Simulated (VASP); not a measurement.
# HfC (Fm-3m) in VASP: settings compared, part 2 of 3

VASP 6.6.1.

**4. Optical spectrum, LDA+U, collinear spin, zero start**

INCAR

```
PREC = Accurate ; ENCUT = 520
EDIFF = 1E-6 ; ISMEAR = 0
SIGMA = 0.1 ; LREAL = False
LASPH = True ; NELM = 80
ALGO = Normal ; ISIF = 2
LWAVE = False ; LCHARG = False
ISPIN = 2 ; MAGMOM = 0 0 0 0 0 0 0 0
LORBIT = 11 ; LMAXMIX = 4
LDAU = True ; LDAUTYPE = 2
LDAUL = 2 -1 ; LDAUU = 5 0
LDAUJ = 0 0 ; LDAUPRINT = 1
LOPTICS = True ; NBANDS = 76
NEDOS = 1000 ; CSHIFT = 0.1
```

Changes to HfC.cif since step 3:

```diff
@@ -1,5 +1,5 @@
 data_HfC
-_cell_length_a 4.77083289
-_cell_length_b 4.77083289
-_cell_length_c 4.77083289
+_cell_length_a 4.65000000
+_cell_length_b 4.65000000
+_cell_length_c 4.65000000
 _cell_angle_alpha 90.00000000
```

KPOINTS

```
regular mesh
0
Gamma
  6 6 6
```

POSCAR

```
Hf C 
 1.0000000000000000
     4.6500000000000004    0.0000000000000000    0.0000000000000000
     0.0000000000000000    4.6500000000000004    0.0000000000000000
     0.0000000000000000    0.0000000000000000    4.6500000000000004
 Hf  C  
   4   4
Cartesian
  2.3250000000000002  0.0000000000000000  0.0000000000000000
  0.0000000000000000  2.3250000000000002  0.0000000000000000
  0.0000000000000000  0.0000000000000000  2.3250000000000002
  2.3250000000000002  2.3250000000000002  2.3250000000000002
  0.0000000000000000  0.0000000000000000  0.0000000000000000
  0.0000000000000000  2.3250000000000002  2.3250000000000002
  2.3250000000000002  0.0000000000000000  2.3250000000000002
  2.3250000000000002  2.3250000000000002  0.0000000000000000
```

Potentials or basis: VASP PAW LDA potentials, release 64 (Hf_pv, C).

Started as:

```bash
> ase convert -i cif -o vasp HfC.cif POSCAR
> cat potpaw_LDA.64/Hf_pv/POTCAR potpaw_LDA.64/C/POTCAR > POTCAR
> mpirun -np 1 vasp_std > vasp.out
```

OUTCAR:

```text
PREC = Accurate
   ENCUT = 520
   EDIFF = 1E-6
   ISMEAR = 0
   LREAL = False
   LASPH = True
   NELM = 80
   ISIF = 2
   ISPIN = 2
   LORBIT = 11

 ion  position               nearest neighbor table
   1  0.500  0.000  0.000-   5 2.33   7 2.33   8 2.33   7 2.33   8 2.33   5 2.33   3 3.29   4 3.29
                             2 3.29   2 3.29   4 3.29   3 3.29   4 3.29   2 3.29   3 3.29   4 3.29
   2  0.000  0.500  0.000-   5 2.33   6 2.33   8 2.33   6 2.33   5 2.33   8 2.33   3 3.29   4 3.29
                             1 3.29   1 3.29   3 3.29   3 3.29   3 3.29   1 3.29   4 3.29   4 3.29
   3  0.000  0.000  0.500-   5 2.33   6 2.33   7 2.33   5 2.33   6 2.33   7 2.33   1 3.29   2 3.29
                             1 3.29   2 3.29   4 3.29   2 3.29   2 3.29   1 3.29   4 3.29   4 3.29
   4  0.500  0.500  0.500-   6 2.33   7 2.33   8 2.33   8 2.33   7 2.33   6 2.33   1 3.29   2 3.29
                             1 3.29   1 3.29   3 3.29   2 3.29   1 3.29   2 3.29   3 3.29   3 3.29
   5  0.000  0.000  0.000-   1 2.33   2 2.33   3 2.33   3 2.33   2 2.33   1 2.33
   6  0.000  0.500  0.500-   2 2.33   3 2.33   4 2.33   2 2.33   3 2.33   4 2.33
   7  0.500  0.000  0.500-   1 2.33   3 2.33   4 2.33   1 2.33   4 2.33   3 2.33
   8  0.500  0.500  0.000-   1 2.33   2 2.33   4 2.33   4 2.33   1 2.33   2 2.33
[... 2475 lines left out ...]
     2.67326     4.65749     4.65749     4.65749     0.00000     0.00000    -0.00000
     3.34157     4.02579     4.02579     4.02579     0.00000     0.00000     0.00000
[... 92 lines left out ...]
    65.49479     0.74868     0.74868     0.74868    -0.00000     0.00000     0.00000
    66.16310     0.75558     0.75558     0.75558    -0.00000     0.00000     0.00000

 total charge

# of ion       s       p       d       tot
------------------------------------------
    1        0.339   6.697   1.494   8.530
    2        0.339   6.697   1.494   8.530
    3        0.339   6.697   1.494   8.530
    4        0.339   6.697   1.494   8.530
    5        0.858   1.563   0.000   2.421
    6        0.858   1.563   0.000   2.421
    7        0.858   1.563   0.000   2.421
    8        0.858   1.563   0.000   2.421
--------------------------------------------------
tot          4.789  33.037   5.977  43.803

 magnetization (x)

# of ion       s       p       d       tot
------------------------------------------
    1       -0.000   0.000   0.000   0.000
    2       -0.000   0.000   0.000   0.000
    3       -0.000   0.000   0.000   0.000
    4       -0.000   0.000   0.000   0.000
    5       -0.000  -0.000   0.000  -0.000
    6       -0.000  -0.000   0.000  -0.000
    7       -0.000  -0.000   0.000  -0.000
    8       -0.000  -0.000   0.000  -0.000
--------------------------------------------------
tot         -0.000   0.000   0.000   0.000
```

Results:

```
Free energy                                           : -78.1040 eV
Pressure                                              : 6.3 GPa
Band gap on the k mesh                                : none (metal or under the smearing width)
Net moment                                            : 0.00 μB per cell
Valence electrons inside the program's atomic spheres : Hf 8.53; C 2.42
```

Dielectric function (mean over the directions given):
| energy (eV) | real part | imaginary part |
| --- | --- | --- |
| 0.27 | 66.45 | 51.68 |
| 0.94 | 11.19 | 16.71 |
| 1.60 | 21.64 | 8.71 |
| 2.27 | 7.31 | 15.44 |
| 2.94 | 0.89 | 7.82 |
| 3.61 | 2.59 | 7.92 |
| 4.34 | 5.58 | 8.26 |
| 5.01 | 2.94 | 12.06 |
| 5.68 | 2.92 | 6.05 |
| 6.35 | 2.80 | 7.78 |
| 7.02 | 3.60 | 8.04 |
| 7.69 | 1.69 | 5.98 |
| 8.42 | 0.94 | 6.48 |
| 9.09 | -0.02 | 7.26 |
| 9.76 | -0.01 | 7.17 |
| 10.43 | 0.10 | 5.23 |
| 11.09 | -2.06 | 6.18 |
| 11.76 | -3.63 | 3.61 |
| 12.50 | -1.72 | 1.73 |
| 13.17 | -2.70 | 2.34 |
| 13.83 | -1.69 | 1.19 |
| 14.50 | -0.94 | 0.82 |
| 15.17 | -0.32 | 0.96 |
| 15.84 | -0.22 | 1.67 |
| 16.57 | -0.31 | 1.55 |
| 17.24 | -0.60 | 0.97 |
| 17.91 | -0.31 | 0.94 |
| 18.58 | -0.49 | 0.56 |
| 19.25 | -0.23 | 0.50 |
| 19.98 | 0.05 | 0.38 |

Eigenvalues of the final occupation matrices:
```
    site  spin  trace               eigenvalues
site 1 d     1   0.77  0.10 0.10 0.10 0.23 0.23
site 1 d     2   0.77  0.10 0.10 0.10 0.23 0.23
site 2 d     1   0.77  0.10 0.10 0.10 0.23 0.23
site 2 d     2   0.77  0.10 0.10 0.10 0.23 0.23
site 3 d     1   0.77  0.10 0.10 0.10 0.23 0.23
site 3 d     2   0.77  0.10 0.10 0.10 0.23 0.23
site 4 d     1   0.77  0.10 0.10 0.10 0.23 0.23
site 4 d     2   0.77  0.10 0.10 0.10 0.23 0.23
```

Caveat: spectra need much finer meshes, so this one isn't converged; independent-particle spectra lack excitons; the intraband (Drude) part of a metal's response may be missing; the U is typed as a test and isn't derived for this compound. Spin-orbit coupling is left out, which matters for the levels of Hf.

**5. Density of states, revPBE+D4**

POSCAR

```
HfC
1.0
    0.0000000000      2.3250000000      2.3250000000
    2.3250000000      0.0000000000      2.3250000000
    2.3250000000      2.3250000000      0.0000000000
Hf C
1 1
Cartesian
    2.3250000000      2.3250000000      2.3250000000
    0.0000000000      0.0000000000      0.0000000000
```

INCAR.step1

```
ALGO = Normal
EDIFF = 1E-6
ENCUT = 520
GGA = RE
ISIF = 2
ISMEAR = -5
ISYM = 1
IVDW = 13
LASPH = T
LCHARG = T
LMAXMIX = 4
LREAL = F
LWAVE = F
NELECT = 13.9
NELM = 80
PREC = Accurate
SIGMA = 0.05
```

KPOINTS.step1

```
k-points
0
Gamma
  7 7 7
```

INCAR.step2

```
ALGO = Normal
EDIFF = 1E-6
ENCUT = 520
GGA = RE
ICHARG = 11
ISIF = 2
ISMEAR = -5
ISYM = 1
IVDW = 13
LASPH = T
LCHARG = F
LMAXMIX = 4
LORBIT = 11
LREAL = F
LWAVE = F
NEDOS = 2001
NELECT = 13.9
NELM = 80
PREC = Accurate
SIGMA = 0.05
```

KPOINTS.step2

```
k-points
0
Gamma
  11 11 11
```

Potentials or basis: VASP PAW PBE potentials, release 64 (Hf_pv, C).

Started as:

```bash
> cat potpaw_PBE.64/Hf_pv/POTCAR potpaw_PBE.64/C/POTCAR > POTCAR
> cp INCAR.step1 INCAR
> cp KPOINTS.step1 KPOINTS
> mpirun -np 1 vasp_std > vasp.out
> cp INCAR.step2 INCAR
> cp KPOINTS.step2 KPOINTS
> mpirun -np 1 vasp_std > vasp.out
```

OUTCAR:

```text
EDIFF = 1E-6
   ENCUT = 520
   GGA = RE
   ICHARG = 11
   ISIF = 2
   ISMEAR = -5
   ISYM = 1
   IVDW = 13
   LASPH = T
   LORBIT = 11
   LREAL = F
   NELECT = 13.9
   NELM = 80
   PREC = Accurate

 ion  position               nearest neighbor table
   1  0.500  0.500  0.500-   2 2.33   2 2.33   2 2.33   2 2.33   2 2.33   2 2.33
   2  0.000  0.000  0.000-   1 2.33   1 2.33   1 2.33   1 2.33   1 2.33   1 2.33

  LATTYP: Found a face centered cubic cell.
 ALAT       =     4.6500000000

  Lattice vectors:

 A1 = (   0.0000000000,   2.3250000000,   2.3250000000)
 A2 = (   2.3250000000,   0.0000000000,   2.3250000000)
 A3 = (   2.3250000000,   2.3250000000,   0.0000000000)

Analysis of symmetry for initial positions (statically):
=====================================================================
 Subroutine PRICEL returns:
 Original cell was already a primitive cell.

 Routine SETGRP: Setting up the symmetry group for a
 face centered cubic supercell.

 Subroutine GETGRP returns: Found 48 space group operations
[... 746 lines left out ...]
 k-point    40 :      -0.4545    0.1818    0.0909
  band No.  band energies     occupation
      1     -24.1466      2.00000
      2     -23.7113      2.00000
      3     -23.6378      2.00000
      4      -3.0547      2.00000
      5       0.6654      2.00000
      6       3.2181      2.00000
      7       3.4194      2.00000
      8       9.8779      0.00000
      9      11.1476      0.00000
     10      11.7986      0.00000
     11      14.5220      0.00000

 [... further k-points ...]

------------------------ aborting loop because EDIFF is reached ----------------------------------------

  DFT-D4 for vdW energy calculation

  Edisp (eV):   -0.83718

  FORCE on cell =-STRESS in cart. coord.  units (eV):
  Direction    XX          YY          ZZ          XY          YZ          ZX
  --------------------------------------------------------------------------------------
  -------------------------------------------------------------------------------------
  Total      -1.43411    -1.43411    -1.43411     0.00000    -0.00000     0.00000
  in kB     -91.41023   -91.41023   -91.41023     0.00000    -0.00000     0.00000
  external pressure =      -91.41 kB  Pullay stress =        0.00 kB

 VOLUME and BASIS-vectors are now :
 -----------------------------------------------------------------------------
  energy-cutoff  :      520.00
  volume of cell :       25.14
      direct lattice vectors                 reciprocal lattice vectors
     0.000000000  2.325000000  2.325000000    -0.215053763  0.215053763  0.215053763
     2.325000000  0.000000000  2.325000000     0.215053763 -0.215053763  0.215053763
     2.325000000  2.325000000  0.000000000     0.215053763  0.215053763 -0.215053763

 POSITION                                       TOTAL-FORCE (eV/Angst)
 -----------------------------------------------------------------------------------
      2.32500      2.32500      2.32500        -0.000000      0.000000     -0.000000
      0.00000      0.00000      0.00000         0.000000     -0.000000      0.000000
 -----------------------------------------------------------------------------------
    total drift:                                0.000000     -0.000000     -0.000000

  FREE ENERGIE OF THE ION-ELECTRON SYSTEM (eV)
  ---------------------------------------------------
  free  energy   TOTEN  =       -21.7156507140 eV

  energy  without entropy=      -21.7156507140  energy(sigma->0) =      -21.71565071

 total charge

# of ion       s       p       d       tot
------------------------------------------
    1        0.310   6.601   1.620   8.532
    2        0.883   1.496   0.000   2.378
--------------------------------------------------
tot          1.193   8.097   1.620  10.910
```

OUTCAR.step1:

```text
EDIFF = 1E-6
   ENCUT = 520
   GGA = RE
   ISIF = 2
   ISMEAR = -5
[... 504 lines left out ...]
 -----------------------------------------------------------------------------------
      2.32500      2.32500      2.32500         0.000000     -0.000000     -0.000000
      0.00000      0.00000      0.00000        -0.000000      0.000000      0.000000
 -----------------------------------------------------------------------------------
    total drift:                                0.000000     -0.000000      0.000000

  FREE ENERGIE OF THE ION-ELECTRON SYSTEM (eV)
  ---------------------------------------------------
  free  energy   TOTEN  =       -21.7099790488 eV

  energy  without entropy=      -21.7099790488  energy(sigma->0) =      -21.70997905
```

These settings aren't checked as converged: the numbers below hold their error.

Results:

```
Valence electrons inside the program's atomic spheres : Hf 8.53; C 2.38
Dispersion energy per atom                            : -0.419 eV
```

Caveat: the cell is charged against a uniform background, so pressure and absolute levels hang on convention; the PAW data sets were made with another functional, which shifts forces and pressure a little; pairwise dispersion overbinds metals, which lowers pressure and volume; tetrahedron occupations give inexact forces and stress in metals.

(Part 2 of 3 ends here.)
